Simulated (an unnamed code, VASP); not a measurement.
NiO2: VASP beside the unnamed code

```
CELL_PARAMETERS angstrom
1.39939 2.42382 0.00000
-4.19817 2.42382 0.00000
0.00000 0.00000 4.61827
ATOMIC_POSITIONS crystal
Ni 0.00000 0.00000 0.50000
Ni 0.50000 0.50000 0.50000
O 0.50000 0.16667 0.29396
O 0.00000 0.66667 0.29396
O 0.50000 0.83333 0.70604
O 0.00000 0.33333 0.70604
```

The cell comes from a database or a generator and needn't be the stable form of this composition.

Alike in both runs: task single point; functional PBE; k mesh 7 × 4 × 5; occupations fermi-dirac, width 0.05 eV; no spin polarisation; Hubbard terms Ni d U = 6 eV.

```csv
,VASP,unnamed code
version,VASP 6.6.1,unnamed code
potentials or method,"VASP PAW PBE potentials, release 64 (Ni, O)",unnamed-code PAW
plane-wave cutoff (eV),520,420
valence electrons in the cell,44,60
```

```csv
,VASP,unnamed code,unnamed code less VASP
gap on the k mesh at the Fermi level (eV),1.28,1.41,+0.134
least direct gap on the mesh (eV),1.44,1.57,+0.128
pressure (GPa),-4.6,3.7,+8.31
largest component of the traceless stress (GPa),2.36,0.48,-1.886
rms of the force components (eV/Å),0.183,0.069,-0.1139
```

The programs project onto different local orbitals, so the same U acts differently. Atom by atom the forces differ by 0.251 eV/Å (rms over components). The two sets of potentials don't hold the same shells in valence.

Caveats: an odd mesh through Γ misses points on the zone boundary, where band edges often lie (VASP); odd divisions of the mesh miss points on the zone boundary, where band edges often lie, so the gap on the mesh can be too wide (unnamed code); the pressure holds a Pulay correction of +0.9 GPa for the finite cutoff (unnamed code). Spin polarisation is off, so any magnetic state and its effect on volume and gap are missing.

Time and hardware:

- unnamed code: 5.7 s of wall time on 2 threads of an Arm Neoverse V2, started by `dft run input.yaml --threads 2 --pin off --max-ram 5632MiB --backend cpu --events-out ev --progress --plain --runs-dir out`.

Each time is that of a single run on a shared host, so it is rough. A time includes anything else that the run computed. The unnamed code was a development build.
